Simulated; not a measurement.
# ZrSeS: equation of state with r2SCAN

ZrSeS:

```
CELL_PARAMETERS angstrom
3.75002 0.00000 0.00000
-1.87501 3.24762 0.00000
0.00000 0.00000 6.23482
ATOMIC_POSITIONS crystal
Zr 0.00000 0.00000 0.01251
Se 0.66667 0.33333 0.75338
S 0.33333 0.66667 0.23411
```

The cell comes from a database or a generator and needn't be the stable form of this composition.

* Program: an electronic-structure code
* Task: equation of state
* Functional: r2SCAN
* Potentials or basis: all-electron LAPW, scalar-relativistic
* Basis error allowed: 0.002 eV/atom
* k mesh: 8 × 8 × 5
* Occupations: fermi-dirac, width 0.05 eV
* Spin: no spin polarisation

```
Equilibrium volume                        : 25.30 Å³/atom
Bulk modulus at fixed shape and positions : 86 GPa
Pressure derivative of the bulk modulus   : 4.1
```

Energy against volume, from the lowest point:
```tsv
volume (Å³/atom)	energy (meV/atom)
23.792	26.76
24.298	11.40
24.804	2.70
25.311	0.00
25.817	2.72
26.323	10.34
26.829	22.40
```

All runs of the series together: 3.4 min on 2 threads of Arm Neoverse V1 (shared host).

Caveat: the cell was scaled at fixed shape and fractional positions, which overstates the stiffness of a crystal with free parameters, most of all of layers and chains.
